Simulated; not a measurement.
## Te$_{2}$Mo: O interstitial

Theory: DFT PBE+D3(BJ), scalar-relativistic, plane waves, PAW. Run with 420 eV cutoff, 2×2×2 k-mesh, shifted by half a step, Gaussian smearing of 0.01 eV, collinear spin in charge -1 alone.

Host crystal, relaxed:

```xyz
3
Lattice="3.4952 0.0000 0.0000 -1.7476 3.0270 0.0000 0.0000 0.0000 7.6244" Properties=species:S:1:pos:R:3 pbc="T T T"
Te    0.0000    2.0180    5.8053
Te    0.0000    2.0180    1.8191
Mo    0.0000    0.0000    0.0000
```

Supercell of 36 atoms, rows in host cell vectors: -2 0 -1; 2 2 -1; 0 -2 -1. Atoms relax at the host's cell from a start displaced at random by 0.06 Å near the defect, so other minima may exist. The cell is small, so energies carry finite-size errors of tenths of an eV. The host's Kohn–Sham gap is 0.87 eV. Atoms are taken from and returned to the elements' standard states. Charged cells are corrected for image charges with the computed static dielectric tensor (mean 15.4) and aligned with the host's potential at far atoms (alignment terms reach 0.82 eV). No band-filling term is added, and the Fermi level counts from the host's valence band top.

Spin-orbit coupling is left out, which matters for the bands and energies of heavy elements.

Defect: O interstitial at (0.000, 0.000, 0.500) of the host cell.

What is the formation energy of the neutral defect?

-0.14 eV.

Does the neutral defect carry a moment, and how do its surroundings relax?

The neutral run had no spin polarisation, so a moment wasn't tested. The nearest neighbours before are 6 Te at 2.84 Å; after relaxation the atoms near the site are 1 Te at 1.88 Å, 1 Te at 2.54 Å; the largest move is 2.09 Å.

Charges 0, -1, -2 were computed. Which is stable where in the gap?

Among the charges computed the stable one is 0 at the valence band top, changing to -1 at 0.87 eV. In charge -2 the extra carrier would gain by moving to a band edge of the host, so it isn't bound in the gap. In charge -1, -2 the cell has partly filled bands: a level of the defect may be part filled, the carrier may sit in the host's bands, or levels may cross between the k points, so transitions that involve it are doubtful. Other sites of the defect weren't tried. Levels between neighbouring charges: (0/-1) 0.87 eV, (-1/-2) 0.99 eV.

Wall-clock times, where recorded: PBE+D3(BJ) single point (36 atoms), 38 s on 4 threads of Arm Neoverse V2; PBE+D3(BJ) relaxation (3 runs, 37 atoms), 4 to 12 min each on 4 threads of Intel Xeon 6975P-C (Granite Rapids). Launch command: `dft run input.yaml --threads 4 --pin off --max-ram 10240MiB --backend cpu --events-out ev --progress --plain --runs-dir out`. The times give a sense of scale, and aren't a controlled comparison. The machines were shared, and the program was a development build.
